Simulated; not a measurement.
**BP: the cell at several levels of theory**

One table from this session's results is given with a row withheld; the runs are named, their logs left out.

The runs shown are made with an electronic-structure code. PAW datasets, plane waves, zero pressure. Calculated at 0 K for a non-magnetic cell.

## The cell

It is hexagonal, P6_3mc (No. 186); conventional cell a = 3.188 Å, c = 5.290 Å, 11.64 Å³ an atom. Near B stand 4 P at 1.96–1.98 Å; near P stand 4 B at 1.96–1.98 Å.

The structure in full:

```xyz
4
Lattice="3.1883 0.0000 0.0000 -1.5942 2.7612 0.0000 0.0000 0.0000 5.2901" Properties=species:S:1:pos:R:3 pbc="T T T"
B     1.5942    0.9204    2.6472
B     0.0000    1.8408    0.0022
P     1.5942    0.9204    4.6267
P     0.0000    1.8408    1.9816
```

The first run:

input.yaml

```yaml
crystal:
  lattice:
    - [3.1883156361, 0.0, 0.0]
    - [-1.5941578181, 2.7611623362, 0.0]
    - [0.0, 0.0, 5.29007353]
  atoms:
    - { symbol: B, position: [0.66666667, 0.33333333, 0.50040734] }
    - { symbol: B, position: [0.33333333, 0.66666667, 0.00040734] }
    - { symbol: P, position: [0.66666667, 0.33333333, 0.87459266] }
    - { symbol: P, position: [0.33333333, 0.66666667, 0.37459266] }
kpoints:
  mp_grid: { grid: [12, 12, 4] }
hamiltonian:
  xc: pbe
scf:
  occupations: { method: fermi_dirac, width: 0.02 }
relax:
  f_tol: 0.005
  cell: {}
```

On the command line:

```bash
dft run input.yaml --threads 2 --pin off --max-ram 2211MiB --backend cpu --events-out ev --progress --plain --runs-dir out
```

Among the steps run: PBE: cell and atoms; Relaxing with r2SCAN; Relaxation with PBEsol; LDA: cell and atoms; Relaxation with HSE06.

One table of the session follows, with a row left open; its other results are not shown here.

| level | a (Å) | c (Å) | volume (Å³/atom) |
| --- | --- | --- | --- |
| PBE | 3.200 | 5.305 | 11.760 |
| r2SCAN | 3.191 | 5.295 | 11.673 |
| PBEsol | 3.180 | 5.274 | 11.544 |
| LDA | 3.159 | 5.241 | 11.322 |
| HSE06 | ? | ? | ? |

**Question.** Estimate the row for HSE06.

**Answer.** a (Å): 3.184; c (Å): 5.276; volume (Å³/atom): 11.581. In the column «a (Å)» it lies between PBEsol (3.180) and r2SCAN (3.191).

In words: The first relaxation changed the volume by +1.0 % from the start. LDA gives the smallest cell and PBE the largest; they differ by 3.9 % in volume, a mean of 1.3 % in length. The meshes differ: PBE 12×12×4, r2SCAN 12×12×4, PBEsol 12×12×4, LDA 12×12×4, HSE06 6×6×4.

Wall time of the runs with 4 atoms in the input: PBE relaxation, 13 s; LDA relaxation, 13 s; PBEsol relaxation, 13 s; r2SCAN relaxation, 31 s; HSE06 relaxation, 1.7 min. They ran on 2 threads of Arm Neoverse N1. The times give a sense of scale, and aren't a controlled comparison. The hosts were shared, and the program was a development build.
